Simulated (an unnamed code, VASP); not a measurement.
# One calculation of Fe, two programs

File INCAR:

```
PREC     = Accurate       # precision mode
ENCUT    = 520            # plane-wave cutoff, eV
EDIFF    = 1E-6           # SCF threshold, eV
ISMEAR   = 0              # smearing method
SIGMA    = 0.05           # smearing width, eV
LREAL    = F              # projectors in reciprocal space
LASPH    = T              # aspherical terms in the spheres
NELM     = 80             # most SCF steps
ALGO     = Normal         # electronic algorithm
ISIF     = 2              # what is computed and relaxed
LWAVE    = F              # write WAVECAR
LCHARG   = T              # write CHGCAR
GGA      = PE             # functional
LELF     = T              # ELF
LVHAR    = T            
NBANDS   = 10             # bands
```

The input KPOINTS:

```
regular mesh
0
Gamma
  22 22 22
```

POSCAR

```
Fe
1.0
   -1.4155932657      1.4155932657      1.4155932657
    1.4155932657     -1.4155932657      1.4155932657
    1.4155932657      1.4155932657     -1.4155932657
Fe
1
Direct
    0.0000000000      0.0000000000      0.0000000000
```

Input for the unnamed code:

```yaml
crystal:
  lattice:
    - [-1.4155932657, 1.4155932657, 1.4155932657]
    - [1.4155932657, -1.4155932657, 1.4155932657]
    - [1.4155932657, 1.4155932657, -1.4155932657]
  atoms:
    - { symbol: Fe, position: [0.0, 0.0, 0.0] }
basis:
  ecutwfc: 420
  ecutrho_ratio: 4
kpoints:
  mp_grid: { grid: [22, 22, 22] }
hamiltonian:
  xc: pbe
scf:
  occupations: { method: gaussian, width: 0.05 }
output:
  forces: true
  stress: true
  eigenvalues: true
```

Alike in both runs: task single point; functional PBE; k mesh 22 × 22 × 22; occupations gaussian, width 0.05 eV; no spin polarisation.

|  | VASP | unnamed code |
| --- | --- | --- |
| version | VASP 6.6.1 | unnamed code |
| potentials or method | VASP PAW PBE potentials, release 64 (Fe) | scalar-relativistic, plane waves, PAW |
| plane-wave cutoff (eV) | 520 | 420 |
| valence electrons in the cell | 8 | 16 |

```tsv
	VASP	unnamed code	unnamed code less VASP
gap on the k mesh at the Fermi level (eV)	none	none	-
pressure (GPa)	-18.0	-17.7	+0.27
```

A gap of «none» marks a metal or a gap that the smearing closes. The two sets of potentials don't hold the same shells in valence.

Caveats: so large a pressure means that the cell lies far from this level's equilibrium, or that cutoff or potentials fall short (VASP); the run has no spin polarisation. Spin polarisation is off, so any magnetic state and its effect on volume and gap are missing.

Time and hardware:

|  | unnamed code | VASP |
| --- | --- | --- |
| wall time | 4.2 s | not given |
| run on | 1 thread | 1 core |
| processor | AMD EPYC 7R43 (Zen 3) | Intel Xeon 6975P-C (Granite Rapids) |
| launch command | `dft run input.yaml --threads 1 --pin off --max-ram 2560MiB --backend cpu --events-out ev --progress --plain --runs-dir out` | `mpirun -np 1 vasp_std > vasp.out` |

Each run was timed once on a shared host, so it is rough. A run may also have computed things that aren't shown. The unnamed code was a development build. These times show the scale of the cost.
